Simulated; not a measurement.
YTe (Fm-3m) under several functionals

Plane-wave DFT with scalar-relativistic PAW potentials. The same structure was relaxed (cell and atoms, symmetry kept) in separate runs at each level. No spin polarisation.

How do the levels PBE, PBE+D3(BJ), PBEsol compare?

| level | cutoff (eV) | k mesh | V (Å³/atom) | a (Å) | B0 (GPa) |
| --- | --- | --- | --- | --- | --- |
| PBEsol | 420 | 12×12×12 | 28.089 | 6.080 | – |
| PBE+D3(BJ) | 420 | 12×12×12 | 28.200 | 6.088 | – |
| PBE | 420 | 12×12×12 | 29.332 | 6.168 | 62 |

The usual order of volumes, PBEsol < PBE, holds here (28.089, 29.332 Å³/atom). As a rule PBEsol, built on the gradient expansion of slowly varying densities, lies between LDA and PBE; PBE's stronger gradient term for exchange weakens bonds. Adding D3 to PBE changes the volume by -3.9 %; the term is attractive, so it pulls cells in. In metals the pairwise form ignores screening by the conduction electrons and often pulls in too far.

Cost: 10 of the runs behind this (inputs of 2 atoms) needed 3.5 to 27 s of wall time each (median 4.7 s), on 1 to 2 threads of Arm Neoverse V1 or Arm Neoverse V2 (where recorded). Some hosts were shared, so the times are rough. The program was a development build.
